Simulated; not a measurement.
## Calculated 27Al nuclear quadrupole resonance for AlSbO3

Cell: a Materials Project structure (computed, not necessarily an observed phase), its atoms then relaxed with PBE in this cell.

```
Al Sb O
1.0
     5.11810    0.00000    0.00000
     0.00762    5.50321    0.00000
     0.00809    0.01664   11.53030
Al Sb O
4 4 12
Cartesian
  5.1429 5.0440 8.5262
  2.5510 2.2937 3.0048
  2.5829 3.2254 8.7704
  -0.0094 0.4766 2.7602
  2.5402 0.3882 6.5301
  0.0294 3.1421 5.0009
  5.1054 2.3784 10.7669
  2.5927 5.1306 0.7641
  3.3176 2.5673 4.5704
  4.3780 5.3158 6.9588
  0.7559 0.2067 1.1926
  1.8182 2.9495 10.3365
  2.4401 1.9758 7.5938
  0.1367 4.7280 3.9347
  4.9960 0.7912 9.7025
  2.6924 3.5454 1.8305
  3.3836 0.8302 2.3423
  4.3083 3.5804 9.1857
  0.8260 1.9391 3.4212
  1.7503 4.6901 8.1103
```

Atoms are numbered from 1 in the order listed; like atoms form one site, named after its first atom.

Method: Kohn–Sham DFT, PBE, plane waves and PAW, scalar-relativistic, 420 eV cutoff, Γ-centred 5×4×2 k-points, Fermi–Dirac smearing 0.02 eV.

27Al: I = 5/2, Q = 146.6 mb (year-2017 value). Static lattice, zero field.

Question: At which frequencies do the 27Al NQR lines lie?

Answer: For I = 5/2 and η = 0 the lines are 3|C_Q|/20 and twice that; η pulls their ratio below 2.

| site | atoms | V_zz (10²¹ V/m²) | C_Q (MHz) | η | line frequencies (MHz) |
| --- | --- | --- | --- | --- | --- |
| Al1 | 1 | -1.72 | -6.09 | 0.26 | 0.978, 1.80 |
| Al2 | 2, 3 | -1.70 | -6.04 | 0.26 | 0.972, 1.79 |
| Al4 | 4 | -1.73 | -6.12 | 0.26 | 0.982, 1.81 |

Run time: the run behind this (20 atoms in its input) took 3 min of wall time on 2 threads of Arm Neoverse V1, with a peak memory of 1 GiB. The command was `dft run input.yaml --threads 2 --pin off --max-ram 5120MiB --backend cpu --events-out ev --progress --plain --runs-dir out`. The host was shared with other jobs. The program was a development build.
